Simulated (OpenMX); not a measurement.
Crystal: LuSb.

```xyz
2
Lattice="0.0000 3.0393 3.0393 3.0393 0.0000 3.0393 3.0393 3.0393 0.0000" Properties=species:S:1:pos:R:3 pbc="T T T"
Lu    0.0000    0.0000    0.0000
Sb    3.0393    3.0393    3.0393
```

The cell is a database's computed one.

* Program: OpenMX 3.8.5
* Task: single point
* Functional: PBE
* Potentials or basis: OpenMX 2013 PBE set, Lu8.0-s3p2d2f1, Sb7.0-s3p2d2, grid cutoff 500 Ry
* k mesh: 9 × 9 × 9
* Occupations: fermi-dirac, width 0.05 eV
* Spin: no spin polarisation

On this cell: pressure 1.8 GPa; largest force zero by symmetry; band gap on the k mesh none (metal or under the smearing width).

The same run follows on a disturbed copy (atoms moved at random, drawn with an rms of 0.05 Å):

```
Lu Sb
1.0
     0.00000    3.03933    3.03933
     3.03933    0.00000    3.03933
     3.03933    3.03933    0.00000
Lu Sb
1 1
Cartesian
  0.0007 0.0199 -0.0132
  3.0679 3.0439 3.0157
```

Question: What changes?

Answer: The energy (extrapolated to zero smearing) moves by +1.5 meV/atom; pressure 1.7 GPa; largest force 0.184 eV/Å; band gap on the k mesh none (metal or under the smearing width).

Forces on the atoms (eV/Å):
```
Lu   0.153 -0.084 -0.057
Sb  -0.148  0.085  0.056
```

Caveats: the basis of atomic orbitals isn't converged, which shifts pressures, moduli and gaps.

Time and hardware: of two timed runs behind this (PBE single point; inputs of 2 atoms), the shorter took 98 s of wall time and the longer 1.7 min, on one thread of AMD EPYC 9R45 (Zen 5). Launch command: `openmx LuSb.dat -nt 1 > LuSb.std`. The hosts were shared with other jobs.
